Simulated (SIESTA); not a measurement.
PbSe (Clausthalite):

```
CELL_PARAMETERS angstrom
0.00000 3.06065 3.06065
3.06065 0.00000 3.06065
3.06065 3.06065 0.00000
ATOMIC_POSITIONS crystal
Pb 0.00000 0.00000 0.00000
Se 0.50000 0.50000 0.50000
```

| Item | Value |
| --- | --- |
| Program | SIESTA 5.4.2 |
| Task | relaxation of cell and atoms |
| Functional | BLYP |
| Potentials or basis | PseudoDojo 0.4 standard (PBE files) |
| Basis | DZP (energy shift 0.002 Ry) |
| Grid cutoff | 500 Ry |
| Energy shift | 0.002 Ry |
| k mesh | 8 × 8 × 8 |
| Occupations | fermi-dirac, width 0.05 eV |
| Spin | no spin polarisation |

At the start: pressure 7.4 GPa; volume 28.67 Å³/atom.

Task: How do energy, volume and symmetry change on relaxing?

Result: Over 5 steps the energy falls by 88.3 meV/atom and the volume is 32.98 Å³/atom (+15.0 %); space group Fm-3m (No. 225, to 0.05 Å).

The path:
```tsv
step	energy change (eV)	largest force (eV/Å)	pressure (GPa)	volume (Å³)
1	0.0000	0.0000	7.41	57.34
2	-0.0671	0.0000	5.60	59.00
3	-0.1753	0.0000	0.50	65.14
4	-0.1765	0.0000	0.07	65.85
5	-0.1766	0.0000	0.00	65.96
```

Final structure:
```
Pb Se
1.0
    -0.00004    3.20680    3.20680
     3.20680   -0.00004    3.20680
     3.20680    3.20680   -0.00004
Pb Se
1 1
Direct
  0.00000 0.00000 0.00000
  0.50000 0.50000 0.50000
```

Caveat: semicore shells carry a single zeta, which can move pressures by several GPa and volumes by a few percent; the volume moved by over 15 %; the potentials were made for another functional, which shifts forces and pressure; the volume moved by +15 % from the deposited cell, more than functionals usually miss; the basis of atomic orbitals isn't converged, which shifts pressures, moduli and gaps.

Cost: the BLYP cell relaxation behind this (2 atoms in its input) needed 1.9 min of wall time on one thread of Arm Neoverse V1. The host was shared with other jobs, which can slow a run.
